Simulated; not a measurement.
# SrFeO3: equation of state with PBEsol

Crystal: SrFeO3.

```
CELL_PARAMETERS angstrom
3.82881 0.00000 0.00000
0.00000 3.82881 0.00000
0.00000 0.00000 3.82881
ATOMIC_POSITIONS crystal
Sr 0.00000 0.00000 0.00000
Fe 0.50000 0.50000 0.50000
O 0.50000 0.50000 0.00000
O 0.50000 0.00000 0.50000
O 0.00000 0.50000 0.50000
```

The cell is a database's computed one.

| Item | Value |
| --- | --- |
| Program | unnamed code |
| Task | equation of state |
| Functional | PBEsol |
| Potentials or basis | all-electron LAPW, scalar-relativistic |
| Basis error allowed | 0.002 eV/atom |
| k mesh | 7 × 7 × 7 |
| Occupations | fermi-dirac, width 0.05 eV |
| Spin | collinear spin, ferromagnetic start |
| Starting moments | [0.0, 3.0, 0.0, 0.0, 0.0] μB |

```json
{
  "Equilibrium volume": "10.77 Å³/atom (rough: see the caveat)",
  "Bulk modulus": "173 GPa (rough)"
}
```

Energy against volume, from the lowest point:
| volume (Å³/atom) | energy (meV/atom) |
| --- | --- |
| 10.552 | 2.71 |
| 10.777 | 0.00 |
| 11.001 | 2.48 |
| 11.226 | 9.34 |
| 11.450 | 19.26 |
| 11.675 | 31.35 |
| 11.899 | 46.42 |

All runs of the series together: 2.5 min on 4 threads of AMD EPYC 7R43 64-Core Processor (Zen 3), with other jobs on the host.

Caveat: the fit is doubtful: noisy points or a state that changes with volume.
